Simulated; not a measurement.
**²⁰⁹Bi NMR of the central transition in BiBr3**

Cell: a COD entry whose atoms were relaxed with r2SCAN, the cell held.

Space group C2/m (No. 12); a = 7.2490, b = 12.5280, c = 6.8490 Å, β = 110.68°.

```
site  Wyckoff  site symmetry       x       y       z
  Bi       4g              2  0.5000  0.6664  0.0000
 Br3       4i              m  0.2369  0.0000  0.2606
 Br5       8j              1  0.7569  0.1726  0.2539
```

One atom of each set is listed; the run and its k-mesh use a cell of 8 atoms with edges of 7.24, 7.24, 6.85 Å.

The numbers come from a DFT calculation (r2SCAN, plane waves and PAW, scalar-relativistic, 500 eV cutoff, Γ-centred 6×6×5 k-points, Fermi–Dirac smearing 0.01 eV).

²⁰⁹Bi has I = 9/2 and Q = -516.0 mb (Pyykkö 2018); at 16.4 T its Larmor frequency is ν₀ = 114.2 MHz (from the bare nuclear moment; shielding lowers the observed one by a per cent or two). Only the quadrupole interaction is simulated: positions count from each site's isotropic chemical shift, and shift anisotropy, dipolar and J coupling are left out.

Task: Simulate the second-order pattern (static powder, Gaussian broadening 2 kHz) of site Bi (6 Br at 2.88 Å).

Result: The calculation gives C_Q = -22.6 MHz and η = 0.22, so ν_Q = 0.942 MHz and the centre of gravity lies at -55.3 ppm (-6.32 kHz).

(offset (kHz), height): (-27.86, 0), (-26.73, 3), (-25.61, 20), (-24.49, 44), (-23.36, 55), (-22.24, 58), (-21.11, 62), (-19.99, 67), (-18.86, 73), (-17.74, 85), (-16.62, 100), (-15.49, 98), (-14.37, 82), (-13.24, 72), (-12.12, 66), (-11.00, 62), (-9.87, 59), (-8.75, 57), (-7.62, 56), (-6.50, 55), (-5.38, 54), (-4.25, 53), (-3.13, 53), (-2.00, 53), (-0.88, 52), (0.25, 47), (1.37, 43), (2.49, 44), (3.62, 46), (4.74, 49), (5.87, 53), (6.99, 60), (8.11, 72), (9.24, 92), (10.36, 94), (11.49, 71), (12.61, 48), (13.73, 20), (14.86, 3), (15.98, 0)

Spin–orbit coupling is left out, which by the program's warning shifts gradients at and beside Bi by some per cent, and by up to a factor of two. Newer work puts Q(²⁰⁹Bi) near −420 mb, which would lower these couplings by about a fifth.

Run time: the run behind this (8 atoms in its input) took 7.5 min on one thread of Arm Neoverse V2, with a peak memory of 1.7 GiB. The command was `dft run input.yaml --threads 1 --pin off --max-ram 3072MiB --backend cpu --events-out ev --progress --plain --runs-dir out`. The host was shared, so the time is rough. The program was a development build.
